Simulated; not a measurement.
How far is PAW off for BAs?

```
CELL_PARAMETERS angstrom
-0.02388 2.37656 2.37656
2.37656 -0.02388 2.37656
2.37656 2.37656 -0.02388
ATOMIC_POSITIONS crystal
B 0.00000 0.00000 0.00000
As 0.75000 0.75000 0.75000
```

Atom numbers follow the list: B1, As2.

The cell comes from COD entry 9008833, which wasn't checked; take it as a given geometry. The listed cell was then made from it by scaling, straining or moving an atom.

All numbers are computed: DFT, LDA, PAW with the program's default frozen-core files, scalar-relativistic; DFT, LDA, all-electron PAW with datasets made for the crystal, scalar-relativistic; DFT, LDA, all-electron LAPW, scalar-relativistic.

For PAW: a Γ-centred 13×13×13 k mesh, Fermi–Dirac smearing of 0.05 eV, cutoff 420 eV, no spin polarisation; the PAW files were made with PBE, and the program remakes their frozen cores for this functional. The crystal-made all-electron datasets (AE datasets) take a cutoff of 260 eV at this cell. LAPW targets a basis error of 0.5 meV/atom. The runs share mesh, smearing and spin set-up. Plane-wave (PAW) pressures include the program's estimate of the Pulay term.

Stress and pressure are positive in compression.

The change that made this cell: equal xy, yz and zx engineering shear strains of -1 %.

| quantity | PAW | AE datasets | LAPW |
| --- | --- | --- | --- |
| pressure (GPa) | -3.87 | -3.87 | -3.87 |
| stress yz (GPa) | 1.66 | 1.66 | 1.66 |
| stress xz (GPa) | 1.66 | 1.66 | 1.66 |
| stress xy (GPa) | 1.66 | 1.66 | 1.66 |
| force on B1, y (eV/Å) | 0.070 | 0.071 | 0.071 |
| force on As2, x (eV/Å) | -0.070 | -0.071 | -0.071 |
| band gap (eV) | 1.116 | 1.118 | 1.118 |
| field gradient Vzz at B1 (10²¹ V/m²) | -0.11 | -0.11 | – |
| field gradient Vzz at As2 (10²¹ V/m²) | -1.23 | -1.23 | – |

Timing: 3 timed runs behind this (inputs of 2 atoms) took 4 to 29 s of wall time each, on one thread of Intel Xeon 6975P-C (Granite Rapids). Launch command: `dft run input.yaml --threads 1 --pin off --max-ram 3072MiB --backend cpu --events-out ev --progress --plain --runs-dir out`. The hosts were shared with other jobs. The program was a development build.
